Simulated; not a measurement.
## Relaxing TiOs

The calculation used an electronic-structure code, DFT PBEsol, scalar-relativistic, plane waves, PAW. Settings: 420 eV cutoff, 14×14×14 k-mesh, Gaussian smearing of 0.10 eV, no spin polarisation.

What was changed in HfOs: Hf → Ti on all its sites, cell and atoms relaxed.

Spin–orbit coupling is left out, which can shift energies with elements as heavy as these.

Command:

```bash
dft run input.yaml --threads 1 --pin off --max-ram 2560MiB --backend cpu --events-out ev --progress --plain --runs-dir out
```

Input:

```yaml
crystal:
  lattice:
    - [3.0616893217, 0.0, 0.0]
    - [0.0, 3.0616893217, 0.0]
    - [0.0, 0.0, 3.0616893217]
  atoms:
    - { symbol: Ti, position: [0.0, 0.0, 0.0] }
    - { symbol: Os, position: [0.5, 0.5, 0.5] }
basis:
  ecutwfc: 420
kpoints:
  mp_grid: { grid: [14, 14, 14] }
hamiltonian:
  xc: pbesol
scf:
  occupations: { method: gaussian, width: 0.1 }
output:
  forces: true
  stress: true
  eigenvalues: true
  write_density: true
  write_potential: true
  elf: true
  volumetric_format: npy
relax:
  adjacent_minimum: "off"
  f_tol: 0.01
  max_steps: 60
  cell: { stress_tol: 0.1 }
```

F is the free energy. Steps run on the plane waves of an earlier cell, but the last one, and at times one on the way, on a freshly chosen basis, so a repeated geometry can differ a little in energy.

Steps:

| step | F − F(1) (eV) | largest force component (eV/Å) | V (Å³/atom) | P (GPa) |
| --- | --- | --- | --- | --- |
| 1 | 0.0000 | 0.000 | 14.350 | 0.10 |
| 2 | 0.0000 | 0.000 | 14.362 | -0.12 |
| 3 | 0.0000 | 0.000 | 14.356 | 0.00 |
| 4 | 0.0000 | 0.000 | 14.356 | 0.00 |

Relaxed structure:

```yaml
crystal:
  lattice:
    - [3.06209, 0.00000, 0.00000]
    - [0.00000, 3.06209, 0.00000]
    - [0.00000, 0.00000, 3.06209]
  atoms:
    - { symbol: Ti, position: [0.00000, 0.00000, 0.00000] }
    - { symbol: Os, position: [0.50000, 0.50000, 0.50000] }
```

Symmetry: Pm-3m, No. 221, cubic system. Conventional cell: a = 3.062 Å, b = 3.062 Å, c = 3.062 Å, α = 90.00°, β = 90.00°, γ = 90.00°. Ti (site symmetry m-3m) is surrounded by 8 Os at 2.65 Å. Os (site symmetry m-3m) is surrounded by 8 Ti at 2.65 Å.

The run converged. The run took 16 s on 1 thread of Arm Neoverse V1, on a shared host, peak memory 0.36 GiB.